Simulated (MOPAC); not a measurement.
## AlP: one setting at a time in MOPAC

Simulated with MOPAC 23.2.5. This is a test of settings. The cell began as a database structure and was relaxed with r2SCAN in plane waves (unnamed code). All runs are without spin polarisation.

The symmetry is P6_3mc (No. 186, hexagonal); a = 3.867 Å, c = 6.352 Å in the conventional setting, 20.56 Å³ an atom. Al has 4 P at 2.37–2.38 Å; P has 4 Al at 2.37–2.38 Å.

The base run uses PM7 on a cluster of 72 atoms.

```
PM7 1SCF GRADIENTS AUX(PRECISION=6) THREADS=1
crystal as a cluster of 3x3x2 conventional cells

Al -0.000000 1 2.232399 1 0.001012 1
Al 1.933314 1 1.116199 1 3.176937 1
P -0.000000 1 2.232399 1 2.380932 1
P 1.933314 1 1.116199 1 5.556857 1
Al -0.000000 1 2.232399 1 6.352862 1
Al 1.933314 1 1.116199 1 9.528787 1
P -0.000000 1 2.232399 1 8.732782 1
P 1.933314 1 1.116199 1 11.908708 1
Al -1.933314 1 5.580997 1 0.001012 1
Al -0.000000 1 4.464798 1 3.176937 1
P -1.933314 1 5.580997 1 2.380932 1
P -0.000000 1 4.464798 1 5.556857 1
Al -1.933314 1 5.580997 1 6.352862 1
Al -0.000000 1 4.464798 1 9.528787 1
P -1.933314 1 5.580997 1 8.732782 1
P -0.000000 1 4.464798 1 11.908708 1
Al -3.866628 1 8.929596 1 0.001012 1
Al -1.933314 1 7.813396 1 3.176937 1
P -3.866628 1 8.929596 1 2.380932 1
P -1.933314 1 7.813396 1 5.556857 1
Al -3.866628 1 8.929596 1 6.352862 1
Al -1.933314 1 7.813396 1 9.528787 1
P -3.866628 1 8.929596 1 8.732782 1
[... 35 lines left out ...]
P 5.799942 1 5.580997 1 2.380932 1
P 7.733257 1 4.464798 1 5.556857 1
Al 5.799942 1 5.580997 1 6.352862 1
Al 7.733257 1 4.464798 1 9.528787 1
P 5.799942 1 5.580997 1 8.732782 1
P 7.733257 1 4.464798 1 11.908708 1
Al 3.866628 1 8.929596 1 0.001012 1
Al 5.799942 1 7.813396 1 3.176937 1
P 3.866628 1 8.929596 1 2.380932 1
P 5.799942 1 7.813396 1 5.556857 1
Al 3.866628 1 8.929596 1 6.352862 1
Al 5.799942 1 7.813396 1 9.528787 1
P 3.866628 1 8.929596 1 8.732782 1
P 5.799942 1 7.813396 1 11.908708 1
Tv 11.599885 1 0.000000 1 0.000000 1
Tv -5.799942 1 10.045795 1 0.000000 1
Tv 0.000000 1 0.000000 1 12.703701 1
```

Command: `mopac run.mop`. It took 15 s on 1 thread of Arm Neoverse V1, with other jobs on the host, peak memory 0.13 GiB.

It converged with a gap of 5.26 eV. MOPAC's gap is a Hartree-Fock orbital gap, usually far wider than a measured one, and its energy is the heat of formation.

Each further run moved one setting: CUTOFP (reach of the lattice sums in Å); method (Hamiltonian); SCFCRT (SCF criterion); cluster (size of the cluster in conventional cells). Changes are from the base run, which isn't itself converged in every setting; energies of another Hamiltonian, functional, basis or charge aren't compared.

```
                          setting  how it ended  gap change (eV)  energy change (meV/atom)  time (s)
                      CUTOFP = 40     converged             0.01                      -3.3        20
                 method = PM6-ORG       refused                –                         –      0.05
                     method = PM3     converged             0.35                         –         5
                   method = MNDOD     converged             2.67                         –        27
  SCFCRT = 1e-2 (poor on purpose)     converged             0.00                       0.0        14
cluster = 1x1x1 (poor on purpose)       refused                –                         –      0.05
```

With method = PM6-ORG nothing was computed: the Hamiltonian has no parameters for an element here. SCFCRT = 1e-2 changes nothing that matters here. With cluster = 1x1x1 nothing was computed: the program stopped at its input check.

The end of the log, shortened, for method = PM6-ORG:

```
    T2 =    -5.7999420     10.0457950      0.0000000
    T3 =     0.0000000      0.0000000     12.7037010
          CARTESIAN COORDINATES
    NO.       ATOM           X           Y           Z
          DATA ARE NOT AVAILABLE FOR ELEMENT NO. 13
          Parameters for some elements are missing
           Empirical Formula: Al36 P36  =    72 atoms
 *     Error and normal termination messages reported in this calculation     *
 * Parameters for some elements are missing                                   *
 * JOB ENDED NORMALLY                                                         *
 TOTAL JOB TIME:             0.00 SECONDS
 == MOPAC DONE ==
```
